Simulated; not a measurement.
The system is Nb2AsC.

```
Nb As C
1.0
     3.35724    0.00000    0.00000
    -1.67862    2.90746    0.00000
     0.00000    0.00000   11.93196
Nb As C
4 2 2
Direct
  0.33333 0.66667 0.09467
  0.66667 0.33333 0.59467
  0.66667 0.33333 0.90533
  0.33333 0.66667 0.40533
  0.33333 0.66667 0.75000
  0.66667 0.33333 0.25000
  0.00000 0.00000 0.00000
  0.00000 0.00000 0.50000
```

The cell comes from a database or a generator and needn't be the stable form of this composition.

```yaml
Program: an electronic-structure code
Task: relaxation of cell and atoms
Functional: LDA
Potentials_or_basis: built-in PAW
Cutoff: "420 eV (not typed: the program's choice for these potentials)"
k_mesh: 9 × 9 × 3
Occupations: fermi-dirac, width 0.05 eV
Spin: no spin polarisation
```

At the start: volume 14.56 Å³/atom.

Question: How do energy, volume and symmetry change on relaxing?

Answer: It ends after 7 steps and the volume is 13.80 Å³/atom (-5.2 %); space group P6_3/mmc (No. 194, to 0.05 Å).

The path:
| step | energy change (eV) | largest force (eV/Å) | volume (Å³) |
| --- | --- | --- | --- |
| 1 | 0.0000 | 0.4282 | 116.47 |
| 2 | -0.0200 | 0.0697 | 104.87 |
| 3 | -0.2369 | 0.0321 | 110.92 |
| 4 | -0.2389 | 0.0111 | 110.48 |
| 5 | -0.2390 | 0.0067 | 110.43 |
| 6 | -0.2390 | 0.0000 | 110.44 |
| 7 | -0.2352 | 0.0001 | 110.44 |

Final structure:
```xyz
8
Lattice="3.2840 0.0000 0.0000 -1.6420 2.8441 0.0000 0.0000 0.0000 11.8244" Properties=species:S:1:pos:R:3 pbc="T T T"
Nb    0.0000    1.8960    1.1158
Nb    1.6420    0.9480    7.0279
Nb    1.6420    0.9480   10.7086
Nb    0.0000    1.8960    4.7964
As    0.0000    1.8960    8.8683
As    1.6420    0.9480    2.9561
C     0.0000    0.0000    0.0000
C     0.0000    0.0000    5.9122
```

Caveat: the plane-wave basis is chosen anew once the cell has moved, so the energies of steps on either side of that aren't comparable; the PAW data sets come from PBE, with cores solved anew for the run's functional, which leaves a small shift of forces and pressure.

Run time: the LDA cell relaxation behind this (8 atoms in its input) took 35 s of wall time on 4 threads of Intel Xeon at 2.5 GHz (Skylake/Cascade Lake), with a peak memory of 0.59 GiB. The command was `dft run input.yaml --threads 4 --pin off --max-ram 11264MiB --backend cpu --events-out ev --progress --plain --runs-dir out`. The host was shared with other jobs. The program was a development build.
